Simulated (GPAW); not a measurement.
# HgS (F-43m) in GPAW: a series of runs

Aim: see how the results for HgS move with the level of theory and the settings. Levels: PBE, BEEF-vdW. Tasks: single point, electron localisation function.

Everything below comes from runs of GPAW 26.7.0. Logs are shortened: lines on timing, memory, paths and dates and some standing lists are left out, and cuts for length are marked. The log counts tension as positive stress, the text compression.

## 1. The structure

The structure is cubic, space group F-43m (No. 216). Conventional cell: a = 5.852 Å, b = 5.852 Å, c = 5.852 Å, α = 90.00°, β = 90.00°, γ = 90.00°. Hg (site symmetry -43m) has 4 S at 2.53 Å as nearest neighbours. Around S (site symmetry -43m) lie 4 Hg at 2.53 Å.

Measurements of this composition are mostly on another form, of space group No. 152.

## 2. Single point, PBE (volume scaled by 0.96)

File run.py:

```python
from ase import Atoms
from ase.dft.bandgap import bandgap
from ase.io import write
from ase.units import GPa
from gpaw import GPAW, PW

atoms = Atoms(['Hg', 'S'],
              cell=[[0.0, 2.8863066391, 2.8863066391],
                    [2.8863066391, 0.0, 2.8863066391],
                    [2.8863066391, 2.8863066391, 0.0]],
              scaled_positions=[[0.0, 0.0, 0.0],
                                [0.75, 0.75, 0.75]],
              pbc=True)

calc = GPAW(mode=PW(500),
            xc='PBE',
            kpts={'size': (7, 7, 7), 'gamma': True},
            occupations={'name': 'fermi-dirac', 'width': 0.01},
            setups={'S': 'v3'},
            nbands=-9,
            convergence={'density': 1e-05, 'energy': 1e-05},
            maxiter=150,
            txt='gpaw.txt')
atoms.calc = calc
energy = atoms.get_potential_energy()
forces = atoms.get_forces()
stress = atoms.get_stress()
calc.write('gs.gpw')
write('result.traj', atoms)
print(f'Energy: {energy:.6f} eV')
print('Forces (eV/A):')
print(forces.round(4))
print('Stress (GPa):', (stress / GPa).round(3))
print('Fermi level:', round(calc.get_fermi_level(), 4), 'eV')
print(f'Gap: {bandgap(calc)[0]:.4f} eV, direct: {bandgap(calc, direct=True)[0]:.4f} eV')
```

Potentials or basis: GPAW PAW data sets (gpaw-data 1.2.1), newer versions, pw.

Command:

```sh
> OMP_NUM_THREADS=1 python run.py
```

gpaw.txt:

```text
__  _  _
 | _ |_)|_||  |
 |__||  | ||/\| - 26.7.0

Input parameters:
  mode=PW(ecut=500.0),
  convergence={'density': 1e-05, 'energy': 1e-05},
  kpts=MonkhorstPack(size=(7, 7, 7), gamma=True),
  maxiter=150,
  nbands=-9,
  occupations=Occupations(name='fermi-dirac', width=0.01),
  setups={'S': 'v3'},
  xc=XC(name='PBE')

Diagonalizing LCAO Hamiltonian
Converting LCAO to pw mode

                    S

       Hg

Atoms  # Å, Bohr magnetons
|   | symbol |        x |        y |        z |    initial magnetic moments |
|---|--------|----------|----------|----------|-----------------------------|
| 0 |     Hg | 0.000000 | 0.000000 | 0.000000 | ( 0.0000,  0.0000,  0.0000) |
| 1 |      S | 4.329460 | 4.329460 | 4.329460 | ( 0.0000,  0.0000,  0.0000) |

Unit cell  # Å
| periodic |        x |        y |        z |  lengths |    angles |
|----------|----------|----------|----------|----------|-----------|
|      yes | 0.000000 | 2.886307 | 2.886307 | 4.081854 | 60.000000 |
|      yes | 2.886307 | 0.000000 | 2.886307 | 4.081854 | 60.000000 |
|      yes | 2.886307 | 2.886307 | 0.000000 | 4.081854 | 60.000000 |

Number of symmetries: 24
Symmetry operations  # r_c * U_cc + t_c -> r_c
|    | kind |            matrix            |
|----|------|------------------------------|
|  0 |  E   |  1, 0, 0,  0, 1, 0,  0, 0, 1 |
|  1 |  σ   |  1, 0, 0,  0, 0, 1,  0, 1, 0 |
|  2 |  σ   |  1, 0,-1,  0, 1,-1,  0, 0,-1 |
|  3 |  C3  |  1, 0,-1,  0, 0,-1,  0, 1,-1 |
|  4 |  C3  |  1,-1, 0,  0,-1, 1,  0,-1, 0 |
|  5 |  σ   |  1,-1, 0,  0,-1, 0,  0,-1, 1 |
|  6 |  σ   |  0, 1, 0,  1, 0, 0,  0, 0, 1 |
|  7 |  C3  |  0, 1, 0,  0, 0, 1,  1, 0, 0 |
|  8 |  C2  |  0, 1,-1,  1, 0,-1,  0, 0,-1 |
|  9 |  S4  |  0, 1,-1,  0, 0,-1,  1, 0,-1 |
| 10 |  C3  |  0, 0, 1,  1, 0, 0,  0, 1, 0 |
| 11 |  σ   |  0, 0, 1,  0, 1, 0,  1, 0, 0 |
| 12 |  S4  |  0, 0,-1,  1, 0,-1,  0, 1,-1 |
| 13 |  C3  |  0, 0,-1,  0, 1,-1,  1, 0,-1 |
| 14 |  S4  |  0,-1, 1,  1,-1, 0,  0,-1, 0 |
| 15 |  C2  |  0,-1, 1,  0,-1, 0,  1,-1, 0 |
| 16 |  C3  |  0,-1, 0,  1,-1, 0,  0,-1, 1 |
| 17 |  S4  |  0,-1, 0,  0,-1, 1,  1,-1, 0 |
| 18 |  S4  | -1, 1, 0, -1, 0, 1, -1, 0, 0 |
| 19 |  C3  | -1, 1, 0, -1, 0, 0, -1, 0, 1 |
| 20 |  C3  | -1, 0, 1, -1, 1, 0, -1, 0, 0 |
| 21 |  S4  | -1, 0, 1, -1, 0, 0, -1, 1, 0 |
| 22 |  σ   | -1, 0, 0, -1, 1, 0, -1, 0, 1 |
| 23 |  C2  | -1, 0, 0, -1, 0, 1, -1, 1, 0 |

BZ-sampling:
  Number of BZ points: 343
  Number of IBZ points: 20

  Monkhorst-Pack size: [7, 7, 7]
  Monkhorst-Pack shift: [0, 0, 0]

K-points  # in reciprocal-cell coordinates
|     |                                coordinates |     weight |
|-----|--------------------------------------------|------------|
|   0 | (  0.00000000,   0.00000000,   0.00000000) | 0.00291545 |
|   1 | (  0.14285714,   0.14285714,   0.00000000) | 0.01749271 |
|   2 | (  0.14285714,   0.14285714,   0.14285714) | 0.02332362 |
|   3 | (  0.28571429,   0.14285714,   0.14285714) | 0.03498542 |
|   4 | (  0.28571429,   0.28571429,   0.00000000) | 0.01749271 |
|   5 | (  0.28571429,   0.28571429,   0.14285714) | 0.06997085 |
|   6 | (  0.28571429,   0.28571429,   0.28571429) | 0.02332362 |
|   7 | (  0.42857143,  -0.28571429,  -0.28571429) | 0.03498542 |
|   8 | (  0.42857143,   0.28571429,  -0.42857143) | 0.13994169 |
|   9 | (  0.42857143,   0.28571429,  -0.28571429) | 0.06997085 |
| ... |                                            |            |
|  19 | (  0.42857143,   0.42857143,   0.42857143) | 0.02332362 |

Plane wave coefficients: 1243
Cutoff: 500.0 eV

Spin-components: 1 (collinear spins)
Bands:           21
Projectors:      11
Spin-degeneracy: 2
Datatype:        complex128

Density:
  Valence electrons: 24.0
  Components: 1
  Grid points: [24 24 24]
  Charge: 0.0  # |e|

Potential:
  Grid points: [24 24 24]

species:
  Hg:
    name:    Mercury
    Z:       80.0
    valence: 18
    core:    62
    charge:  0.0  # [|e|]
    compensation charges:
      type: gauss
      rc: 0.41  # [Å]
      lmax: 2
    cutoffs:
      filter: 2.17  # [Å]
      core: 2.06  # [Å]
    projectors
    | kind |    occ | energy [eV] | rcut [Å] |
    |------|--------|-------------|----------|
    |   6s |  2.000 |      -6.783 |    1.307 |
    |   5p |  6.000 |     -66.572 |    1.291 |
    |   6p |  0.000 |      -1.056 |    1.291 |
    |   5d | 10.000 |      -9.891 |    1.302 |
    |    s |        |      20.429 |    1.307 |
    |    d |        |      17.320 |    1.302 |

    Using partial waves for Hg as LCAO basis

  S:
    name:    Sulfur
    Z:       16.0
    valence: 6
    core:    10
    charge:  0.0  # [|e|]
    compensation charges:
      type: gauss
      rc: 0.26  # [Å]
      lmax: 2
    cutoffs:
      filter: 2.13  # [Å]
      core: 1.67  # [Å]
    projectors
    | kind |    occ | energy [eV] | rcut [Å] |
    |------|--------|-------------|----------|
    |   3s |  2.000 |     -17.256 |    1.217 |
    |   3p |  4.000 |      -7.009 |    0.953 |
    |    s |        |       9.955 |    1.217 |
    |    p |        |      20.203 |    0.953 |
    |    d |        |       0.000 |    0.847 |

    Using partial waves for S as LCAO basis

Reference energy: -544014.299892  # eV

eigensolver:
  PPCG
  Converge bands: occupied
  niter=2

density mixing:
  MSR1-Mixer
  Pratt-step length: 0.05
  Maximum mixing coefficient: 0.75
  Old densities: 10
  SVD Regularization: 0.005
  Good broyden scale: 1.0
  Trust region scale: 1.0
  Backstep threshold: 4.0
  History deletion threshold: 6.0
  Fourier metric: weight=20.0, sigma=0.015

occupation numbers:
  Fermi-Dirac:
    width: 0.0100  # eV

poisson solver:
  ecut: 4000.0  # eV

xc functional:
  name: PBE with 2 nearest neighbor stencil

convergence criteria:
- Maximum integral of absolute [dens]ity change: 1e-05 electrons / valence electron
- Maximum [total energy] change in last 3 cyles: 1e-05 eV / valence electron
- Maximum integral of absolute [eigenst]ate change: 4e-08 eV^2 / valence electron
maximum number of iterations: 150

SCF iterations
|iter     | |      energy | eigst |  dens |
|---------|-|-------------|-------|-------|
|iter:   1| |   -5.522037 | -0.12 |       |
|iter:   2| |   -5.440953 | -1.80 | -1.30 |
|iter:   3| |   -5.180667 | -1.81 | -1.34 |
|iter:   4| |   -5.194206 | -2.63 | -1.89 |
|iter:   5| |   -5.200825 | -3.15 | -2.24 |
|iter:   6| |   -5.201400 | -4.41 | -3.06 |
|iter:   7| |   -5.201481 | -5.04 | -3.56 |
|iter:   8| |   -5.201482c| -6.98 | -4.43 |
|iter:   9| |   -5.201482c| -7.60c| -4.93 |
|iter:  10| |   -5.201482c| -8.30c| -6.07c|

Converged in 10 steps
Energy contributions relative to reference atoms: (reference = -544014.299892)

Energy contributions:
  Kinetic:          36.917157
  Coulomb:         -30.519875
  Zero:             -2.220394
  External:          0.000000
  Xc:               -9.378314
  Entropy:          -0.000111
  Spinorbit:         0.000000
  ----------------------------
  Free energy:      -5.201538
  Extrapolated:     -5.201482

dipole moment: (-16.966033, -16.966033, -16.966033)  # |e|*Ang

Fermi level: 4.915
Eigenvalues  # (at kpt = [0.000, 0.000, 0.000])
| band index |      eig [eV] | occ [0-2] |
|------------|---------------|-----------|
|          0 |       -58.056 |     2.000 |
|        ... |               |           |
|          5 |        -2.560 |     2.000 |
|          6 |        -2.560 |     2.000 |
|          7 |        -1.594 |     2.000 |
|          8 |        -1.594 |     2.000 |
|          9 |         4.612 |     2.000 |
|         10 |         4.909 |     1.333 |
|         11 |         4.909 |     1.333 |
|         12 |         4.909 |     1.333 |
|         13 |        10.852 |     0.000 |
|         14 |        10.852 |     0.000 |
|         15 |        10.852 |     0.000 |
|         16 |        15.155 |     0.000 |
|         17 |        16.379 |     0.000 |
|         18 |        16.379 |     0.000 |
|         19 |        18.025 |     0.000 |
|         20 |        18.025 |     0.000 |

No gap
No difference between direct/indirect transitions

Forces  # eV/Ang
|        x |        y |        z |
|----------|----------|----------|
|  0.00000 |  0.00000 |  0.00000 |  # Hg   0
| -0.00000 | -0.00000 | -0.00000 |  # S    1

Stress tensor  # eV/Ang^3
|         x |         y |         z |
|-----------|-----------|-----------|
| -0.050061 | -0.000000 |  0.000000 |
| -0.000000 | -0.050061 |  0.000000 |
|  0.000000 |  0.000000 | -0.050061 |

# Writing to gs.gpw (mode='')
```

Wall time 11 s (1 thread of Intel Xeon Platinum 8488C (Sapphire Rapids), shared host); peak memory 0.15 GiB.

What came out:

```yaml
Free_energy: -5.2015 eV
Pressure: 8.0 GPa
Band_gap_on_the_k_mesh: none (metal or under the smearing width)
```

Levels at points of the mesh, in eV from the Fermi level:
| k point | band 10 | band 11 | band 12 | band 13 | band 14 | band 15 |
| --- | --- | --- | --- | --- | --- | --- |
| (0.00, 0.00, 0.00) | -0.30 | -0.01 | -0.01 | -0.01 | 5.94 | 5.94 |

Caveat: the cutoff is short for stress and forces, so pressures can be off by a GPa or more. The run has no spin-orbit coupling, so splittings on Hg are missing.

## 3. Electron localisation function, BEEF-vdW, collinear spin, ferromagnetic start

File run.py:

```python
import spglib
from ase import Atoms
from ase.dft.bandgap import bandgap
from ase.io import read, write
from ase.units import Bohr
from gpaw import GPAW, PW
from gpaw.elf import elf_from_dft_calculation

atoms = read('HgS.cif')
cell, positions, numbers = spglib.find_primitive(
    (atoms.cell[:], atoms.get_scaled_positions(), atoms.numbers), symprec=1e-4)
atoms = Atoms(numbers, cell=cell, scaled_positions=positions, pbc=True)
atoms.set_initial_magnetic_moments([0.5, 0.0])

calc = GPAW(mode=PW(600),
            xc={'name': 'BEEF-vdW', 'backend': 'libvdwxc'},
            kpts={'size': (8, 8, 8), 'gamma': True},
            occupations={'name': 'fermi-dirac', 'width': 0.05},
            nbands=18,
            convergence={'density': 1e-05, 'energy': 1e-05},
            maxiter=150,
            txt='gpaw.txt')
atoms.calc = calc
energy = atoms.get_potential_energy()
forces = atoms.get_forces()
calc.write('gs.gpw')
write('result.traj', atoms)
print(f'Energy: {energy:.6f} eV')
print('Forces (eV/A):')
print(forces.round(4))
print('Moments:', calc.get_magnetic_moments().round(3))
print('Fermi level:', round(calc.get_fermi_level(), 4), 'eV')
print(f'Gap: {bandgap(calc)[0]:.4f} eV, direct: {bandgap(calc, direct=True)[0]:.4f} eV')

# fields on the real-space grid
write('density.cube', atoms, data=calc.get_pseudo_density() * Bohr**3)
write('potential.cube', atoms, data=calc.get_electrostatic_potential())
write('spin.cube', atoms, data=(calc.get_pseudo_density(spin=0) - calc.get_pseudo_density(spin=1)) * Bohr**3)
write('elf.cube', atoms, data=elf_from_dft_calculation(calc).data)
```

File HgS.cif:

```cif
data_HgS
_cell_length_a 5.85170000
_cell_length_b 5.85170000
_cell_length_c 5.85170000
_cell_angle_alpha 90.00000000
_cell_angle_beta 90.00000000
_cell_angle_gamma 90.00000000
_space_group_name_H-M_alt 'F-43m'
_space_group_name_Hall 'F -4 2 3'
_space_group_IT_number 216
loop_
_space_group_symop_operation_xyz
'x,y,z'
'y,-x,-z'
'-x,-y,z'
'-y,x,-z'
'x,-y,-z'
'y,x,z'
'-x,y,-z'
'-y,-x,z'
'z,x,y'
'-z,y,-x'
'z,-x,-y'
'-z,-y,x'
'-z,x,-y'
'z,y,x'
'-z,-x,y'
'z,-y,-x'
'y,z,x'
'-x,-z,y'
'-y,z,-x'
'x,-z,-y'
'-y,-z,x'
'x,z,y'
'y,-z,-x'
'-x,z,-y'
'x,y+1/2,z+1/2'
'y,-x+1/2,-z+1/2'
'-x,-y+1/2,z+1/2'
'-y,x+1/2,-z+1/2'
'x,-y+1/2,-z+1/2'
'y,x+1/2,z+1/2'
'-x,y+1/2,-z+1/2'
'-y,-x+1/2,z+1/2'
'z,x+1/2,y+1/2'
'-z,y+1/2,-x+1/2'
'z,-x+1/2,-y+1/2'
'-z,-y+1/2,x+1/2'
'-z,x+1/2,-y+1/2'
'z,y+1/2,x+1/2'
'-z,-x+1/2,y+1/2'
'z,-y+1/2,-x+1/2'
'y,z+1/2,x+1/2'
'-x,-z+1/2,y+1/2'
'-y,z+1/2,-x+1/2'
'x,-z+1/2,-y+1/2'
'-y,-z+1/2,x+1/2'
'x,z+1/2,y+1/2'
'y,-z+1/2,-x+1/2'
'-x,z+1/2,-y+1/2'
'x+1/2,y,z+1/2'
'y+1/2,-x,-z+1/2'
'-x+1/2,-y,z+1/2'
'-y+1/2,x,-z+1/2'
'x+1/2,-y,-z+1/2'
'y+1/2,x,z+1/2'
'-x+1/2,y,-z+1/2'
'-y+1/2,-x,z+1/2'
'z+1/2,x,y+1/2'
'-z+1/2,y,-x+1/2'
'z+1/2,-x,-y+1/2'
'-z+1/2,-y,x+1/2'
'-z+1/2,x,-y+1/2'
'z+1/2,y,x+1/2'
'-z+1/2,-x,y+1/2'
'z+1/2,-y,-x+1/2'
'y+1/2,z,x+1/2'
'-x+1/2,-z,y+1/2'
'-y+1/2,z,-x+1/2'
'x+1/2,-z,-y+1/2'
'-y+1/2,-z,x+1/2'
'x+1/2,z,y+1/2'
'y+1/2,-z,-x+1/2'
'-x+1/2,z,-y+1/2'
'x+1/2,y+1/2,z'
'y+1/2,-x+1/2,-z'
'-x+1/2,-y+1/2,z'
'-y+1/2,x+1/2,-z'
'x+1/2,-y+1/2,-z'
'y+1/2,x+1/2,z'
'-x+1/2,y+1/2,-z'
'-y+1/2,-x+1/2,z'
'z+1/2,x+1/2,y'
'-z+1/2,y+1/2,-x'
'z+1/2,-x+1/2,-y'
'-z+1/2,-y+1/2,x'
'-z+1/2,x+1/2,-y'
'z+1/2,y+1/2,x'
'-z+1/2,-x+1/2,y'
'z+1/2,-y+1/2,-x'
'y+1/2,z+1/2,x'
'-x+1/2,-z+1/2,y'
'-y+1/2,z+1/2,-x'
'x+1/2,-z+1/2,-y'
'-y+1/2,-z+1/2,x'
'x+1/2,z+1/2,y'
'y+1/2,-z+1/2,-x'
'-x+1/2,z+1/2,-y'
loop_
_atom_site_label
_atom_site_type_symbol
_atom_site_symmetry_multiplicity
_atom_site_Wyckoff_symbol
_atom_site_fract_x
_atom_site_fract_y
_atom_site_fract_z
_atom_site_occupancy
Hg1 Hg 4 a 0.0000000000 0.0000000000 0.0000000000 1
S1 S 4 c 0.2500000000 0.2500000000 0.2500000000 1
```

Potentials or basis: GPAW PAW data sets (gpaw-data 1.2.1), pw.

Command:

```sh
> OMP_NUM_THREADS=1 python run.py
```

Run time: 31 s. Hardware: 1 thread of Intel Xeon Platinum 8488C (Sapphire Rapids), shared host; peak memory 0.23 GiB.

The run converged. Its results:

```yaml
Free_energy: -374.6708 eV
Band_gap_on_the_k_mesh: none (metal or under the smearing width)
Net_moment: 0.00 μB per cell
```

Levels at points of the mesh, in eV from the Fermi level:
Spin up:
```tsv
k point	band 8	band 9	band 10	band 11	band 12	band 13	band 14
(0.00, 0.00, 0.00)	-6.47	-6.47	-0.18	-0.06	-0.06	-0.06	6.20
(0.50, 0.50, 0.00)	-6.33	-6.02	-4.74	-2.30	-2.30	3.44	3.53
(0.50, 0.50, 0.50)	-6.41	-6.05	-5.32	-0.99	-0.99	1.86	6.88
```
Spin down:
```
           k point  band 8  band 9  band 10  band 11  band 12  band 13  band 14
(0.00, 0.00, 0.00)   -6.47   -6.47    -0.18    -0.06    -0.06    -0.06     6.20
(0.50, 0.50, 0.00)   -6.33   -6.02    -4.74    -2.30    -2.30     3.44     3.53
(0.50, 0.50, 0.50)   -6.41   -6.05    -5.32    -0.99    -0.99     1.86     6.88
```

Caveat: the PAW data sets were made with another functional, which shifts forces and pressure a little. The run has no spin-orbit coupling, so splittings on Hg are missing.
